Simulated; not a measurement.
The system is P2W.

```
CELL_PARAMETERS angstrom
1.58245 -5.57995 0.00000
1.58245 5.57995 0.00000
0.00000 0.00000 4.97320
ATOMIC_POSITIONS crystal
W 0.09314 0.90686 0.50000
W 0.90686 0.09314 0.00000
P 0.29800 0.70200 0.30030
P 0.70200 0.29800 0.80030
P 0.42990 0.57010 0.61670
P 0.57010 0.42990 0.11670
```

```yaml
Program: an electronic-structure code
Task: relaxation of cell and atoms
Functional: BLYP
Potentials_or_basis: built-in PAW
Cutoff: "420 eV (not typed: the program's choice for these potentials)"
k_mesh: 9 × 9 × 6
Occupations: fermi-dirac, width 0.05 eV
Spin: no spin polarisation
```

At the start: volume 14.64 Å³/atom.

Problem. How do energy, volume and symmetry change on relaxing?

Solution. It ends after 9 steps and the volume is 15.77 Å³/atom (+7.7 %); space group Cmc2_1 (No. 36, to 0.05 Å).

Step by step:
```
step  energy change (eV)  largest force (eV/Å)  volume (Å³)
   1              0.0000                0.1633        87.83
   2             -0.1963                0.6223        96.95
   3             -0.2724                0.1718        94.77
   4             -0.2748                0.0733        94.46
   5             -0.2754                0.0174        94.57
   6             -0.2754                0.0023        94.57
   7             -0.2778                0.0025        94.57
   8             -0.2778                0.0012        94.60
   9             -0.2778                0.0012        94.60
```

Final structure:
```cif
data_structure
_symmetry_space_group_name_H-M 'P 1'
_symmetry_Int_Tables_number 1
_cell_length_a 5.9123
_cell_length_b 5.9123
_cell_length_c 5.1052
_cell_angle_alpha 90.000
_cell_angle_beta 90.000
_cell_angle_gamma 147.988
_cell_volume 94.60
loop_
_atom_site_label
_atom_site_type_symbol
_atom_site_fract_x
_atom_site_fract_y
_atom_site_fract_z
_atom_site_occupancy
W1 W 0.09408 0.90592 0.49845 1
W2 W 0.90592 0.09408 0.99845 1
P1 P 0.30113 0.69887 0.30061 1
P2 P 0.69887 0.30113 0.80061 1
P3 P 0.43174 0.56826 0.61794 1
P4 P 0.56826 0.43174 0.11794 1
```

Caveat: the plane-wave basis is chosen anew once the cell has moved, so the energies of steps on either side of that aren't comparable; the PAW data sets come from PBE, with cores solved anew for the run's functional, which leaves a small shift of forces and pressure.

Time and hardware: the BLYP cell relaxation behind this (6 atoms in its input) needed 2.9 min of wall time on 2 threads of AMD EPYC 7R43 (Zen 3), with a peak memory of 0.56 GiB. Launch command: `dft run input.yaml --threads 2 --pin off --max-ram 5632MiB --backend cpu --events-out ev --progress --plain --runs-dir out`. The host was shared with other jobs. The program was a development build.
